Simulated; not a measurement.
# NbN: stress in a strained cell

Aim: deform NbN (equal xy, yz and zx engineering shear strains of -2 %) and compute stress, forces and field gradients with LAPW, PAW and all-electron datasets made for the crystal.

Method: DFT LDA, scalar-relativistic.

**1. The starting structure**

The structure is hexagonal, space group P6_3/mmc (No. 194). The conventional cell has a = 2.967 Å, b = 2.967 Å, c = 5.538 Å, α = 90.00°, β = 90.00°, γ = 120.00°. Around Nb (site symmetry -6m2) lie 6 N at 2.20 Å. Around N (site symmetry -3m) lie 6 Nb at 2.20 Å.

Coordinates:

```
CELL_PARAMETERS angstrom
2.96700 0.00000 0.00000
-1.48350 2.56950 0.00000
0.00000 0.00000 5.53800
ATOMIC_POSITIONS crystal
Nb 0.33333 0.66667 0.25000
Nb 0.66667 0.33333 0.75000
N 0.00000 0.00000 0.00000
N 0.00000 0.00000 0.50000
```

Atoms are numbered in the order of the input: Nb1, Nb2, N3, N4.

**2. After the deformation**

Space group P6_3/mmc before, P-1 after.

**3. Full-potential LAPW**

input.yaml reads:

```yaml
crystal:
  lattice:
    - [2.9670011375, -0.0296700114, -0.0296700114]
    - [-1.5091955524, 2.5843333638, -0.0108599779]
    - [-0.05538, -0.05538, 5.538]
  atoms:
    - { symbol: Nb, position: [0.3333333333, 0.6666666667, 0.25] }
    - { symbol: Nb, position: [0.6666666667, 0.3333333333, 0.75] }
    - { symbol: "N", position: [0.0, 0.0, 0.0] }
    - { symbol: "N", position: [0.0, 0.0, 0.5] }
kpoints:
  mp_grid: { grid: [13, 13, 6] }
  band_path:
    path:
      - [0.0, 0.0, 0.0]
      - [0.0, 0.0, 0.5]
      - [-0.5, 0.5, 0.0]
      - [0.0, 0.0, 0.0]
      - [0.0, -0.5, 0.0]
      - [-0.5, 0.0, 0.5]
      - [0.0, 0.0, 0.0]
      - [-0.5, 0.0, 0.0]
      - [0.0, -0.5, 0.5]
    npoints: 5
scf:
  occupations: { method: fermi_dirac, width: 0.03 }
hamiltonian:
  xc: lda
  pseudopotentials: { kind: all_electron, lapw: { basis_error: 0.0005 } }
output:
  forces: true
  stress: true
  eigenvalues: true
```

On the command line:

```sh
dft run input.yaml --threads 1 --pin off --max-ram 4096MiB --backend cpu --events-out ev --progress --plain --runs-dir out
```

The log of the run (excerpt; [...] marks lines left out):

```text
LAPW: plane waves up to 9.572 Å⁻¹, error target 5.0e-4 eV per atom; small_component_spin mean_spin; N in spheres of 0.986 Å, 7 of its electrons in bands, Dirac shells []; Nb in spheres of 1.176 Å, 31 of its electrons in bands, Dirac shells []
[...]
Pseudopotentials: kind: all_electron
Pseudopotential: Nb, LAPW, valence charge 31, Koelling and Harmon's equation, gaussian nucleus
Pseudopotential: N, LAPW, valence charge 7, Koelling and Harmon's equation, gaussian nucleus
Functional definition: SPW92
[...]
Crystal: 4 atoms, lattice volume = 42.207 Å³
Basis set: ecut = 349.1075042707445 eV, 649 PW (Γ), FFT grids on a1+a2, −a1, a3, exchange–correlation at level 2
Bands: 46, of which v1, the nominal top of the filled ones, is band 38 counted from 1 (37 counted from 0)
Symmetry: 2 space group operations
Space group: P-1 (ITA 2), of the structure as read, at distance tolerance 3.5e-5 Å
k-points: 508 of 1014
[...]
SCF iter   1: F=—  HF=-210644.113115 eV  |F-HF|=—  |Δ(HF+E_count)|=         —  Δρ=1.64e-1  dr2=1.37e1  ethr=1.80e-2  ⟨swp⟩=2.0  Hψ=154738  notcnv=0
[...]
the basis was enlarged: its passes take 584.6 KiB over the memory plan, 1 of 1 planned eigensolver slots
[...]
SCF iter  10: F=-210637.868662 eV  HF=-210637.868662 eV  |F-HF|=5.14e-8  |Δ(HF+E_count)|=   5.39e-7  Δρ=1.54e-5  dr2=8.87e-8  ethr=2.64e-9  ⟨swp⟩=2.0  Hψ=71172  notcnv=0
[...]
NSCF: frozen V_eff on 41 k-points
SCF converged after 10 iterations
Free energy (F): -210637.868662 eV
[...]
E sigma→0 (E₀):  -210637.867415 eV
Entropy (-TS):   -0.002495 eV (-0.624 meV/atom)
Fermi energy:    21.926980 eV
[...]
--- Forces (eV/Å), atoms counted from 1 ---
  atom   1  Nb    -0.06455465    -0.00436565    -0.01819200
  atom   2  Nb     0.06455465     0.00436565     0.01819200
  atom   3  N      0.00000000     0.00000000     0.00000000
  atom   4  N      0.00000000     0.00000000     0.00000000
[...]
--- Stress (GPa, compression-positive) ---
       -8.569817       4.161112       4.112171
        4.161112      -8.520293       4.113490
        4.112171       4.113490      -9.971358
  P = ⅓ Tr σ = -9.0205 GPa (-90.205 kbar)
--- Band table (eV; the first three rows and the last of 508) ---
[...]
```

Wall time 6.8 min (1 thread of Arm Neoverse V2, shared host); peak memory 2.8 GiB.

Result: pressure -9.02 GPa; no gap; largest force 0.067 eV/Å.

**4. PAW on the default files**

input.yaml reads:

```yaml
crystal:
  lattice:
    - [2.9670011375, -0.0296700114, -0.0296700114]
    - [-1.5091955524, 2.5843333638, -0.0108599779]
    - [-0.05538, -0.05538, 5.538]
  atoms:
    - { symbol: Nb, position: [0.3333333333, 0.6666666667, 0.25] }
    - { symbol: Nb, position: [0.6666666667, 0.3333333333, 0.75] }
    - { symbol: "N", position: [0.0, 0.0, 0.0] }
    - { symbol: "N", position: [0.0, 0.0, 0.5] }
kpoints:
  mp_grid: { grid: [13, 13, 6] }
scf:
  occupations: { method: fermi_dirac, width: 0.03 }
hamiltonian:
  xc: lda
  pseudopotentials: { kind: paw }
output:
  forces: true
  stress: true
  eigenvalues: true
  efg: { contact_densities: true }
```

On the command line:

```sh
dft run input.yaml --threads 1 --pin off --max-ram 4096MiB --backend cpu --events-out ev --progress --plain --runs-dir out
```

The log of the run (excerpt; [...] marks lines left out):

```text
Nb: output.efg is read without spin–orbit coupling, which moves field gradients at and beside such atoms by some per cent and up to a factor of two; PAW files take it under magnetization.noncollinear and magnetization.spin_orbit
[...]
Pseudopotentials: kind: paw
Pseudopotential: Nb, paw, valence charge 13, recommended cutoff 420 eV (normal)
Pseudopotential: N, paw, valence charge 5, recommended cutoff 420 eV (normal)
[... 1 set-up line as earlier in the session ...]
[...]
Crystal: 4 atoms, lattice volume = 42.207 Å³
Basis set: ecut = 420 eV, 817 PW (Γ)
Bands: 22, of which v1, the nominal top of the filled ones, is band 18 counted from 1 (17 counted from 0)
[... 2 set-up lines as earlier in the session ...]
k-points: 508 of 1014
[...]
--- Stress (GPa, compression-positive) ---
       -8.638612       4.154852       4.115482
        4.154852      -8.589415       4.116364
        4.115482       4.116364      -9.975409
  P = ⅓ Tr σ = -9.0678 GPa (-90.678 kbar)
--- PAW observables at the nuclei: V_zz in 10²¹ V/m², potentials from the cell's mean, atoms counted from 1 ---
  atom   1  Nb V_zz =    +4.907766   η = 0.5561   by run symmetry: allowed
            electrostatic potential = -6145.896787 V   contact ρ = 538565.940093 e/Å³
  atom   2  Nb V_zz =    +4.907766   η = 0.5561   by run symmetry: allowed
            electrostatic potential = -6145.896787 V   contact ρ = 538565.940093 e/Å³
  atom   3  N  V_zz =    -0.832012   η = 0.2689   by run symmetry: allowed
            electrostatic potential = -525.972625 V   contact ρ = 1390.482242 e/Å³
  atom   4  N  V_zz =    -0.912757   η = 0.5201   by run symmetry: allowed
            electrostatic potential = -525.971482 V   contact ρ = 1390.485007 e/Å³
--- Band table (eV; the first three rows and the last of 508) ---
[... band rows left out ...]
[...]
```

Wall time 22 s (1 thread of Arm Neoverse V2, shared host); peak memory 0.61 GiB.

In short: pressure -9.07 GPa; no gap; largest force 0.067 eV/Å; Vzz Nb1 4.91 (η = 0.56), N3 -0.83 (η = 0.27), N4 -0.91 (η = 0.52) (10²¹ V/m²).

**5. All-electron PAW on datasets made for the crystal**

Changes to input.yaml since step 4:

```diff
@@ -16,3 +16,3 @@
   xc: lda
-  pseudopotentials: { kind: paw }
+  pseudopotentials: { kind: all_electron, datasets: crystal }
 output:
```

On the command line:

```sh
dft run input.yaml --threads 1 --pin off --max-ram 4096MiB --backend cpu --events-out ev --progress --plain --runs-dir out
```

The log of the run (excerpt; [...] marks lines left out):

```text
[...]
band count auto-derived: 29 (N_el = 36.0; filled up to band 18; 22 by the electrons, moments and atoms)
Nb: output.efg is read without spin–orbit coupling, which moves field gradients at and beside such atoms by some per cent and up to a factor of two; PAW files take it under magnetization.noncollinear and magnetization.spin_orbit
[...]
[... 1 set-up line as earlier in the session ...]
Pseudopotential: Nb, paw, valence charge 13, recommended cutoff 360 eV (normal), Koelling and Harmon's equation, gaussian nucleus
Pseudopotential: N, paw, valence charge 5, recommended cutoff 360 eV (normal), Koelling and Harmon's equation, gaussian nucleus
[... 1 set-up line as earlier in the session ...]
[...]
Crystal: 4 atoms, lattice volume = 42.207 Å³
Basis set: ecut = 360 eV, 659 PW (Γ)
Bands: 29, of which v1, the nominal top of the filled ones, is band 18 counted from 1 (17 counted from 0)
[... 1 set-up line as earlier in the session ...]
[...]
--- Stress (GPa, compression-positive) ---
       -8.568958       4.161087       4.112145
        4.161087      -8.519483       4.113461
        4.112145       4.113461      -9.969693
  P = ⅓ Tr σ = -9.0194 GPa (-90.194 kbar)
--- PAW observables at the nuclei: V_zz in 10²¹ V/m², potentials from the cell's mean, atoms counted from 1 ---
  atom   1  Nb V_zz =    +5.023821   η = 0.5624   by run symmetry: allowed
            electrostatic potential = -6141.826422 V   contact ρ = 538614.810311 e/Å³
  atom   2  Nb V_zz =    +5.023821   η = 0.5624   by run symmetry: allowed
            electrostatic potential = -6141.826422 V   contact ρ = 538614.810311 e/Å³
  atom   3  N  V_zz =    -0.826499   η = 0.2738   by run symmetry: allowed
            electrostatic potential = -523.909818 V   contact ρ = 1390.737172 e/Å³
  atom   4  N  V_zz =    -0.908925   η = 0.5208   by run symmetry: allowed
            electrostatic potential = -523.910871 V   contact ρ = 1390.740911 e/Å³
--- Band table (eV; the first three rows and the last of 508) ---
[... band rows left out ...]
[...]
```

Run time: 2 min. Hardware: 1 thread of Arm Neoverse V2, shared host; peak memory 1.7 GiB.

Result: pressure -9.02 GPa; no gap; largest force 0.067 eV/Å; Vzz Nb1 5.02 (η = 0.56), N3 -0.83 (η = 0.27), N4 -0.91 (η = 0.52) (10²¹ V/m²).

**6. Stress and forces compared**

Stress (GPa, compression positive):

| method | xx | yy | zz | yz | xz | xy |
| --- | --- | --- | --- | --- | --- | --- |
| LAPW | -8.57 | -8.52 | -9.97 | 4.11 | 4.11 | 4.16 |
| PAW | -8.64 | -8.59 | -9.98 | 4.12 | 4.12 | 4.15 |
| crystal datasets | -8.57 | -8.52 | -9.97 | 4.11 | 4.11 | 4.16 |

Forces (eV/Å):

| atom | LAPW x | LAPW y | LAPW z | PAW x | PAW y | PAW z | crystal datasets x | crystal datasets y | crystal datasets z |
| --- | --- | --- | --- | --- | --- | --- | --- | --- | --- |
| Nb1 | -0.065 | -0.004 | -0.018 | -0.064 | -0.004 | -0.018 | -0.065 | -0.004 | -0.018 |
| Nb2 | 0.065 | 0.004 | 0.018 | 0.064 | 0.004 | 0.018 | 0.065 | 0.004 | 0.018 |
| N3 | 0.000 | 0.000 | 0.000 | 0.000 | 0.000 | 0.000 | 0.000 | 0.000 | 0.000 |
| N4 | 0.000 | 0.000 | 0.000 | 0.000 | 0.000 | 0.000 | 0.000 | 0.000 | 0.000 |

| method | pressure (GPa) | largest force (eV/Å) | Vzz Nb1 (10²¹ V/m²) | Vzz N3 (10²¹ V/m²) | Vzz N4 (10²¹ V/m²) | SCF cycles, by the record's count |
| --- | --- | --- | --- | --- | --- | --- |
| LAPW | -9.02 | 0.067 | – | – | – | 10 |
| PAW | -9.07 | 0.067 | 4.91 | -0.83 | -0.91 | 7 |
| crystal datasets | -9.02 | 0.067 | 5.02 | -0.83 | -0.91 | 9 |

**7. Results**

```
                                 quantity                                              value
                                 pressure  LAPW -9.02, PAW -9.07, crystal datasets -9.02 GPa
largest shear or deviatoric stress (LAPW)                                           4.16 GPa
```

What this shows: The largest part of the stress beyond the pressure is 4.16 GPa in size; the atoms are carried along and not relaxed. No run of the undeformed cell stands beside it, so pressure and stress hold what the given cell had before the change, as far as its symmetry allows. PAW: stress within 0.07 GPa of LAPW, forces within 1 meV/Å. Crystal datasets: stress within 0.01 GPa of LAPW, forces within 1 meV/Å.
